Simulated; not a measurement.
## MgF2 with Cl replacing F: gradients before and after relaxing the atoms

Start: a supercell of MgF2 (space group Pa-3) built from a computed structure from the Materials Project (it need not be an observed phase), with all atoms left at the host's positions.

Space group R3:H (No. 146); a = 7.0885, c = 17.3633 Å, γ = 120.00°.

```csv
site,Wyckoff,site symmetry,x,y,z
Mg1,3a,3.,0.3333,0.6667,0.1667
Mg2,3a,3.,0.0000,0.0000,0.0000
Mg3,9b,1,0.8333,0.6667,0.1667
Mg4,9b,1,0.5000,0.0000,0.0000
Cl,3a,3.,0.3333,0.6667,0.9967
F10,3a,3.,0.6667,0.3333,0.1634
F11,9b,1,0.6199,0.5600,0.8900
F12,9b,1,0.9532,0.2266,0.0567
F17,9b,1,0.0600,0.6199,0.1100
F18,9b,1,0.7266,0.9532,0.9433
F23,3a,3.,0.3333,0.6667,0.8366
F24,3a,3.,0.6667,0.3333,0.0033
```

One atom of each set is listed; the run and its k-mesh use a cell of 24 atoms with edges of 7.09, 7.09, 7.09 Å.

The numbers come from a DFT calculation (PBE, plane waves and PAW, scalar-relativistic, 420 eV cutoff, Γ-centred 3×3×3 k-points, Fermi–Dirac smearing 0.01 eV).

The largest force at the start is 4.5 eV/Å. Relaxing the ions at fixed cell moves them by 0.288 Å at most (atom 8, Mg) and 0.158 Å rms.

```tsv
site	moved (Å)	first shell before	first shell after	V_zz before (10²¹ V/m²)	η before
Mg1	0.003	6 F at 2.05 Å, 1 Cl at 2.95 Å; also 1 F at 2.95 Å	6 F at 2.04 Å	1.32	0.00
Mg2	0.147	6 F at 2.05 Å	6 F at 2.02–2.09 Å	1.32	0.00
Mg4	0.288	1 Cl at 2.05 Å, 5 F at 2.05 Å	5 F at 1.88–2.14 Å, 1 Cl at 2.27 Å	-1.94	0.86
Cl	0.247	3 Mg at 2.05 Å	3 Mg at 2.27 Å	-3.61	0.00
F11	0.046	3 Mg at 2.05 Å	3 Mg at 2.02–2.14 Å	-5.01	0.05
F12	0.139	3 Mg at 2.05 Å	3 Mg at 2.08–2.09 Å; also 1 Mg at 2.58 Å	-5.04	0.04
F17	0.073	3 Mg at 2.05 Å	3 Mg at 2.02–2.05 Å	-4.83	0.19
F18	0.163	3 Mg at 2.05 Å	3 Mg at 2.02–2.03 Å	-5.32	0.09
F23	0.258	3 Mg at 2.05 Å	3 Mg at 2.08 Å; also 1 Mg at 2.55 Å	-5.43	0.00
F24	0.079	3 Mg at 2.05 Å	3 Mg at 1.88 Å	-5.05	0.00
```

(1) How do the gradients change?

Answers

(1) 

```tsv
site	V_zz after	η after	change of V_zz
Mg1	1.48	0.00	+0.16
Mg2	0.92	0.00	-0.40
Mg4	-1.68	0.96	+0.26
Cl	-4.51	0.00	-0.90
F11	-5.11	0.34	-0.10
F12	-3.72	0.32	+1.32
F17	-4.73	0.24	+0.10
F18	-5.60	0.37	-0.28
F23	-4.00	0.00	+1.43
F24	-4.16	0.00	+0.89
```

The largest change of V_zz is on F23, from -5.43 to -4.00. In per cent, |V_zz| changes by -31 to +12 on Mg, +25 on Cl, -26 to +5 on F (all sites that start above 0.5). Where |V_zz| stays above 0.1, η moves most on F11, from 0.05 to 0.34. The table leaves out 2 of the 12 sites, with |V_zz| up to 5.10; their tensors move by 0.28 at most along any direction. The statements above cover all sites. The host's own positions weren't relaxed first, so part of the change far from the defect can be the host's relaxation.

The defect repeats with the cell of 24 atoms, so it feels its images: sites between two images don't show the values beside a lone defect, and zeros or small values of η there can come from the images' arrangement. F and Mg carry a gradient in the pure host already, so the values there aren't the defect's effect alone.
Before: The cell keeps the host's lattice, where the PBE pressure is 9 GPa. The neighbours have not yet relaxed around the defect (largest force 4.5 eV/Å), so the values at and beside it are those of a strained start, not of the defect in a real crystal.
After: The relaxation keeps the site symmetry 3 of the start, so the impurity can move only along its axis; a start off the site could end lower. The cell keeps the host's lattice, where the PBE pressure is 6 GPa.

Cost: of two timed runs behind this (inputs of 24 atoms), the shorter took 16 s of wall time and the longer 80 s, on one thread of Intel Xeon Platinum 8488C (Sapphire Rapids). Launch command: `dft run input.yaml --threads 1 --pin off --max-ram 2560MiB --backend cpu --events-out ev --progress --plain --runs-dir out`. The machines were shared with other jobs. The program was a development build.
